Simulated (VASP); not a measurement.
A calculation with VASP 6.6.1 of TiO (native input, structure from a POSCAR):

The input INCAR:

```
SYSTEM = TiO
PREC = Accurate
ENCUT = 520
EDIFF = 1E-6
ISMEAR = 0
SIGMA = 0.05
LREAL = .FALSE.
LASPH = .TRUE.
NELM = 100
ALGO = Normal
ISIF = 2
LWAVE = .FALSE.
LCHARG = .TRUE.
GGA = RP
LELF = .TRUE.
LVHAR = .TRUE.
```

File KPOINTS:

```
regular mesh
0
G
  6 6 9
  0 0 0
```

The input POSCAR:

```
TiO
1.0
    4.9890877720      0.0000000000      0.0000000000
   -2.4945438860      4.3206767523      0.0000000000
    0.0000000000      0.0000000000      2.8733134400
Ti O
3 3
Cartesian
    0.0000000000      0.0000000000      0.0000000000
   -0.0000000002      2.8804511683      1.4366567200
    2.4945438862      1.4402255840      1.4366567200
   -0.9839497862      1.7042510219      0.0000000000
    1.9678995725      0.0000000000      0.0000000000
    1.5105940998      2.6164257304      0.0000000000
```

Potentials or basis: VASP PAW PBE potentials, release 54 (Ti_sv, O).

Run with:

```sh
$ cat potpaw_PBE.54/Ti_sv/POTCAR potpaw_PBE.54/O/POTCAR > POTCAR
$ mpirun -np 1 vasp_std > vasp.out
```

The cell comes from a database or a generator and needn't be the stable form of this composition.

Problem. Write the same calculation in another form: ASE script, structure typed inline.

Solution. As run:

File run.py:

```python
from ase import Atoms
from ase.calculators.vasp import Vasp
from ase.dft.bandgap import bandgap

atoms = Atoms(
    ['Ti', 'Ti', 'Ti', 'O', 'O', 'O'],
    cell=[[4.989087772, 0.0, 0.0], [-2.494543886, 4.3206767523, 0.0], [0.0, 0.0, 2.87331344]],
    scaled_positions=[[0.0, 0.0, 0.0], [0.3333333333, 0.6666666667, 0.5], [0.6666666667, 0.3333333333, 0.5], [0.0, 0.39444076, 0.0], [0.39444076, 0.0, 0.0], [0.60555924, 0.60555924, 0.0]],
    pbc=True,
)
calc = Vasp(
    directory='calc',
    xc='rpbe',
    pp='PBE',
    setups='recommended',
    pp_version='54',
    prec='Accurate',
    encut=520,
    ediff=1e-06,
    ismear=0,
    sigma=0.05,
    lreal=False,
    lasph=True,
    nelm=60,
    algo='Normal',
    isif=2,
    lwave=False,
    lcharg=False,
    kpts=[6, 6, 9],
    gamma=True,
)
atoms.calc = calc

print('energy (eV):', atoms.get_potential_energy())
print('free energy (eV):', atoms.get_potential_energy(force_consistent=True))
print('forces (eV/A):')
print(atoms.get_forces())
print('stress (eV/A^3, Voigt):', atoms.get_stress())
print('Fermi level (eV):', calc.get_fermi_level())
gap, top, bottom = bandgap(calc)
print('band gap (eV):', gap, 'from (spin, k, band)', top, 'to', bottom)
```

Potentials or basis: VASP PAW PBE potentials, release 54 (Ti_sv, O).

Command:

```bash
$ python run.py
```

Both were run:

|  | native input, structure from a POSCAR | ASE script, structure typed inline |
| --- | --- | --- |
| Pressure | 8.4 GPa | 8.4 GPa |
| Largest force | 0.016 eV/Å | 0.016 eV/Å |
| Band gap on the k mesh | none (metal or under the smearing width) | none (metal or under the smearing width) |

Keys that steer only the numerical path or the files written may differ.

Caveat: the PAW data sets were made with another functional, which shifts forces and pressure a little; semilocal functionals often make such compounds metallic where correlation or magnetic order opens a gap, which also shifts bond lengths.

Cost: of two timed runs behind this (RPBE single point; inputs of 6 atoms), the shorter took 1.8 min of wall time and the longer 2.2 min, on one MPI rank of Intel Xeon Platinum 8175M (Skylake/Cascade Lake). The hosts were shared with other jobs.
